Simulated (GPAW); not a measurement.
# AlSn12Cl3 in GPAW: further runs, part 2 of 2

GPAW 26.7.0.

## Step 4: Single point, PBEsol+D4

Input file run.py:

```python
import numpy as np
from ase.calculators.mixing import SumCalculator
from ase.dft.bandgap import bandgap
from ase.io import read, write
from dftd4.ase import DFTD4
from gpaw import GPAW, PW, setup_paths

setup_paths.insert(0, '.')

atoms = read('POSCAR')
atoms.pbc = (True, True, False)

calc = GPAW(mode=PW(450),
            xc='PBEsol',
            kpts={'size': (3, 4, 1), 'gamma': True},
            occupations={'name': 'fermi-dirac', 'width': 0.05},
            nbands=140,
            convergence={'density': 1e-05, 'energy': 1e-05},
            maxiter=150,
            poissonsolver={'dipolelayer': 'xy'},
            txt='gpaw.txt')
atoms.calc = SumCalculator([calc, DFTD4(method='pbesol')])
energy = atoms.get_potential_energy()
forces = atoms.get_forces()
calc.write('gs.gpw')
write('result.traj', atoms)
print(f'Energy: {energy:.6f} eV')
print('Forces (eV/A):')
print(forces.round(4))
print('Fermi level:', round(calc.get_fermi_level(), 4), 'eV')
print(f'Gap: {bandgap(calc)[0]:.4f} eV, direct: {bandgap(calc, direct=True)[0]:.4f} eV')

v = calc.get_electrostatic_potential().mean(axis=(0, 1))
z = np.arange(len(v)) * atoms.cell[2, 2] / len(v)
ef = calc.get_fermi_level()
np.savetxt('planar.dat', np.c_[z, v], fmt='%.4f')
below, above = np.interp([1.5, atoms.cell[2, 2] - 1.5], z, v) - ef
print(f'Work functions: bottom {below:.4f} eV, top {above:.4f} eV')
print('Dipole moment:', *calc.get_dipole_moment().round(5), 'e A')
```

Input file POSCAR:

```
AlSn12Cl3
1.0
    9.1799430761      0.0000000000      0.0000000000
    0.0000000000      6.4912000000      0.0000000000
    0.0000000000      0.0000000000     22.5899715380
Sn Al Cl
12 1 3
Direct
    0.2500000000      0.0000000000      0.3182828269
    0.7500000000      0.0000000000      0.3182828269
    0.5000000000      0.2500000000      0.3182828269
    0.0000000000      0.2500000000      0.3182828269
    0.5000000000      0.5000000000      0.4198759504
    0.0000000000      0.5000000000      0.4198759504
    0.7500000000      0.7500000000      0.4198759504
    0.2500000000      0.7500000000      0.4198759504
    0.7500000000      0.0000000000      0.5214690739
    0.2500000000      0.0000000000      0.5214690739
    0.0000000000      0.2500000000      0.5214690739
    0.5000000000      0.2500000000      0.5214690739
    0.7500000000      0.2500000000      0.6817171731
    0.7169294599      0.5654431967      0.6817171731
    0.9597032227      0.1327838863      0.6817171731
    0.5733673174      0.0517729170      0.6817171731
```

Potentials or basis: PAW data sets generated in the run's folder for this functional, pw.

Started as:

```console
$ gpaw-setup -f PBEsol Al Cl Sn
$ OMP_NUM_THREADS=1 python run.py
```

gpaw.txt:

```text
__  _  _
 | _ |_)|_||  |
 |__||  | ||/\| - 26.7.0

Input parameters:
  mode=PW(ecut=450.00000000000006),
  convergence={'density': 1e-05, 'energy': 1e-05},
  kpts=MonkhorstPack(size=(3, 4, 1), gamma=True),
  maxiter=150,
  nbands=140,
  occupations=Occupations(name='fermi-dirac', width=0.05),
  poissonsolver=PoissonSolver(dipolelayer='xy'),
  xc=XC(name='PBEsol')

Diagonalizing LCAO Hamiltonian
Converting LCAO to pw mode
     .----------------------.
    /|                      |
   / |                      |
  /  |                      |
 *   |                      |
 |   |                      |
 |   |                      |
 |   |                      |
 |   |                      |
 |   |                      |
 |   |                      |
 |   |              Cl      |
 |   |             Al   Cl  |
 |   |        Cl            |
 |   |                      |
 |   |                      |
 |Sn |       Sn             |
 |   | Sn Sn      Sn Sn     |
 | Sn|        Sn            |
 |   |                      |
 |   |                      |
 |   |                      |
 |Sn |       Sn             |
 |   | Sn         Sn        |
 |   |                      |
 |   |                      |
 |   |                      |
 |   |                      |
 |   .----------------------.
 |  /                      /
 | /                      /
 |/                      /
 *----------------------*

Atoms  # Å, Bohr magnetons
|    | symbol |        x |        y |         z |    initial magnetic moments |
|----|--------|----------|----------|-----------|-----------------------------|
|  0 |     Sn | 2.294986 | 0.000000 |  7.190000 | ( 0.0000,  0.0000,  0.0000) |
|  1 |     Sn | 6.884957 | 0.000000 |  7.190000 | ( 0.0000,  0.0000,  0.0000) |
|  2 |     Sn | 4.589972 | 1.622800 |  7.190000 | ( 0.0000,  0.0000,  0.0000) |
|  3 |     Sn | 0.000000 | 1.622800 |  7.190000 | ( 0.0000,  0.0000,  0.0000) |
|  4 |     Sn | 4.589972 | 3.245600 |  9.484986 | ( 0.0000,  0.0000,  0.0000) |
|  5 |     Sn | 0.000000 | 3.245600 |  9.484986 | ( 0.0000,  0.0000,  0.0000) |
[... 8 lines left out ...]
| 14 |     Cl | 8.810021 | 0.861927 | 15.399972 | ( 0.0000,  0.0000,  0.0000) |
| 15 |     Cl | 5.263479 | 0.336068 | 15.399972 | ( 0.0000,  0.0000,  0.0000) |

Unit cell  # Å
| periodic |        x |        y |         z |   lengths |    angles |
|----------|----------|----------|-----------|-----------|-----------|
|      yes | 9.179943 | 0.000000 |  0.000000 |  9.179943 | 90.000000 |
|      yes | 0.000000 | 6.491200 |  0.000000 |  6.491200 | 90.000000 |
|       no | 0.000000 | 0.000000 | 22.589972 | 22.589972 | 90.000000 |

Number of symmetries: 1
Symmetry operations  # r_c * U_cc + t_c -> r_c
|   | kind |            matrix            |
|---|------|------------------------------|
| 0 |  E   |  1, 0, 0,  0, 1, 0,  0, 0, 1 |

BZ-sampling:
  Number of BZ points: 12
  Number of IBZ points: 7

  Monkhorst-Pack size: [3, 4, 1]
  Monkhorst-Pack shift: [0.0, 0.125, 0.0]

K-points  # in reciprocal-cell coordinates
|   |                                coordinates |     weight |
|---|--------------------------------------------|------------|
| 0 | (  0.00000000,   0.00000000,   0.00000000) | 0.08333333 |
| 1 | (  0.00000000,   0.25000000,   0.00000000) | 0.16666667 |
| 2 | (  0.00000000,   0.50000000,   0.00000000) | 0.08333333 |
| 3 | (  0.33333333,  -0.25000000,   0.00000000) | 0.16666667 |
| 4 | (  0.33333333,   0.00000000,   0.00000000) | 0.16666667 |
| 5 | (  0.33333333,   0.25000000,   0.00000000) | 0.16666667 |
| 6 | (  0.33333333,   0.50000000,   0.00000000) | 0.16666667 |

Plane wave coefficients: 29263
Cutoff: 450.00000000000006 eV

Spin-components: 1 (collinear spins)
Bands:           140
Projectors:      92
Spin-degeneracy: 2
Datatype:        complex128

Parallelization:
  kpt:    1
  domain: 1
  band:   1

Density:
  Valence electrons: 192.0
  Components: 1
  Grid points: [ 45  32 112]
  Charge: 0.0  # |e|

Potential:
  Grid points: [ 45  32 112]

species:
  Sn:
    name:    Tin
    Z:       50.0
    valence: 14
    core:    36
    charge:  0.0  # [|e|]
    compensation charges:
      type: gauss
      rc: 0.38  # [Å]
      lmax: 2
    cutoffs:
      filter: 2.23  # [Å]
      core: 2.35  # [Å]
    projectors
    | kind |    occ | energy [eV] | rcut [Å] |
    |------|--------|-------------|----------|
    |   5s |  2.000 |     -10.584 |    1.201 |
    |   5p |  2.000 |      -3.711 |    1.270 |
    |   4d | 10.000 |     -25.798 |    1.185 |
    |    s |        |      16.628 |    1.201 |
    |    p |        |      23.501 |    1.270 |
    |    d |        |       1.413 |    1.185 |

    Using partial waves for Sn as LCAO basis

  Al:
    name:    Aluminium
    Z:       13.0
    valence: 3
    core:    10
    charge:  0.0  # [|e|]
    compensation charges:
      type: gauss
      rc: 0.34  # [Å]
      lmax: 2
    cutoffs:
      filter: 1.91  # [Å]
      core: 2.36  # [Å]
    projectors
    | kind |    occ | energy [eV] | rcut [Å] |
    |------|--------|-------------|----------|
    |   3s |  2.000 |      -7.715 |    1.085 |
    |   3p |  1.000 |      -2.689 |    1.085 |
    |    s |        |      19.497 |    1.085 |
    |    p |        |      24.522 |    1.085 |
    |    d |        |       0.000 |    1.085 |

    Using partial waves for Al as LCAO basis

  Cl:
    name:    Chlorine
    Z:       17.0
    valence: 7
    core:    10
    charge:  0.0  # [|e|]
    compensation charges:
      type: gauss
      rc: 0.25  # [Å]
      lmax: 2
    cutoffs:
      filter: 1.40  # [Å]
      core: 1.49  # [Å]
    projectors
    | kind |    occ | energy [eV] | rcut [Å] |
    |------|--------|-------------|----------|
    |   3s |  2.000 |     -20.615 |    0.794 |
    |   3p |  5.000 |      -8.561 |    0.794 |
    |    s |        |       6.597 |    0.794 |
    |    p |        |      18.651 |    0.794 |
    |    d |        |       0.000 |    0.794 |

    Using partial waves for Cl as LCAO basis

Reference energy: -2059429.280441  # eV

eigensolver:
  PPCG
  Converge bands: occupied
  niter=2

density mixing:
  MSR1-Mixer
  Pratt-step length: 0.05
  Maximum mixing coefficient: 0.75
  Old densities: 10
  SVD Regularization: 0.005
  Good broyden scale: 1.0
  Trust region scale: 1.0
  Backstep threshold: 4.0
  History deletion threshold: 6.0
  Fourier metric: weight=20.0, sigma=0.015

occupation numbers:
  Fermi-Dirac:
    width: 0.0500  # eV

<gpaw.new.pw.poisson.DipoleLayerPWPoissonSolver object>
xc functional:
  name: PBEsol with 2 nearest neighbor stencil

convergence criteria:
- Maximum integral of absolute [dens]ity change: 1e-05 electrons / valence electron
- Maximum [total energy] change in last 3 cyles: 1e-05 eV / valence electron
- Maximum integral of absolute [eigenst]ate change: 4e-08 eV^2 / valence electron
maximum number of iterations: 150

SCF iterations
|iter     | |      energy | eigst |  dens |
|---------|-|-------------|-------|-------|
|iter:   1| |  -63.024566 | +0.11 |       |
|iter:   2| |  -62.910471 | -1.38 | -1.37 |
|iter:   3| |  -62.910379 | -2.28 | -1.42 |
|iter:   4| |  -63.381347 | -2.03 | -1.44 |
|iter:   5| |  -61.933783 | -2.42 | -1.48 |
|iter:   6| |  -61.922114 | -3.13 | -2.04 |
|iter:   7| |  -61.926253 | -3.66 | -2.37 |
|iter:   8| |  -61.921822 | -4.05 | -2.64 |
|iter:   9| |  -61.920779 | -4.70 | -2.92 |
|iter:  10| |  -61.920791c| -5.21 | -3.39 |
|iter:  11| |  -61.920772c| -5.63 | -3.63 |
|iter:  12| |  -61.920769c| -6.05 | -3.92 |
|iter:  13| |  -61.920776c| -6.44 | -4.13 |
|iter:  14| |  -61.920773c| -6.79 | -4.38 |
|iter:  15| |  -61.920775c| -7.15 | -4.65 |
|iter:  16| |  -61.920775c| -7.51c| -5.24c|

Converged in 16 steps
Energy contributions relative to reference atoms: (reference = -2059429.280441)

Energy contributions:
  Kinetic:          66.262264
  Coulomb:         -66.506827
  Zero:              0.496821
  External:          0.000000
  Xc:              -62.123790
  Entropy:          -0.098485
  Spinorbit:         0.000000
  ----------------------------
  Free energy:     -61.970018
  Extrapolated:    -61.920775

dipole moment: (-75.941012, -106.767604, -0.008385)  # |e|*Ang

Fermi level: -1.069
Eigenvalues  # (at kpt = [0.000, 0.000, 0.000])
| band index |      eig [eV] | occ [0-2] |
|------------|---------------|-----------|
|          0 |       -22.565 |     2.000 |
|        ... |               |           |
|         88 |        -3.000 |     2.000 |
|         89 |        -2.967 |     2.000 |
|         90 |        -2.916 |     2.000 |
|         91 |        -1.923 |     2.000 |
|         92 |        -1.721 |     2.000 |
|         93 |        -1.711 |     2.000 |
[... 8 lines left out ...]
|        102 |         0.756 |     0.000 |
|        103 |         0.881 |     0.000 |
|        ... |               |           |
|        139 |         5.866 |     0.000 |

No gap
No difference between direct/indirect transitions
vacuum-level: 3.267  # V
Workfunctions: 4.349, 4.323 eV (top, bottom)

Forces  # eV/Ang
|        x |        y |        z |
|----------|----------|----------|
|  0.00340 |  0.15545 | -0.01001 |  # Sn   0
| -0.00334 |  0.15663 | -0.00934 |  # Sn   1
|  0.00488 | -0.15055 | -0.01429 |  # Sn   2
| -0.00473 | -0.14625 | -0.00364 |  # Sn   3
|  0.00389 | -0.09173 | -0.00574 |  # Sn   4
| -0.00525 | -0.08076 | -0.01762 |  # Sn   5
[... 8 lines left out ...]
|  0.27909 | -0.11616 |  0.14991 |  # Cl  14
| -0.25005 | -0.11146 |  0.15331 |  # Cl  15

# Writing to gs.gpw (mode='')
```

Wall time 21 min (1 thread of Intel Xeon Platinum 8259CL at 2.50GHz (Skylake/Cascade Lake), shared host); peak memory 1.1 GiB.

What came out:

```yaml
Free_energy: -63.9414 eV
Largest_force: 0.414 eV/Å
Band_gap_on_the_k_mesh: none (metal or under the smearing width)
Dispersion_energy_per_atom: -0.123 eV
Dipole_across_the_slab: -0.01 e·Å
Work_function_of_the_upper_face: 4.35 eV
Work_function_of_the_lower_face: 4.32 eV
```

Forces on the atoms (eV/Å):
```
Sn   0.003  0.152  0.025
Sn  -0.003  0.153  0.027
Sn   0.005 -0.147  0.021
Sn  -0.005 -0.142  0.032
Sn   0.006 -0.088  0.003
Sn  -0.007 -0.077 -0.009
Sn   0.002  0.085 -0.005
Sn  -0.001  0.103  0.003
Sn  -0.012  0.141  0.006
Sn   0.010  0.118  0.025
Sn  -0.021 -0.130 -0.011
Sn   0.025 -0.125  0.010
Al  -0.032  0.083 -0.405
Cl   0.001  0.108  0.024
Cl   0.277 -0.119  0.127
Cl  -0.249 -0.114  0.130
```

Levels at points of the mesh, in eV from the Fermi level:
```tsv
k point	band 92	band 93	band 94	band 95	band 96	band 97	band 98	band 99	band 100	band 101
(0.00, 0.00, 0.00)	-0.85	-0.65	-0.64	-0.44	-0.01	0.22	0.25	0.39	1.24	1.28
(0.00, 0.50, 0.00)	-0.80	-0.80	-0.79	-0.71	-0.26	-0.26	0.37	0.38	0.41	1.49
```
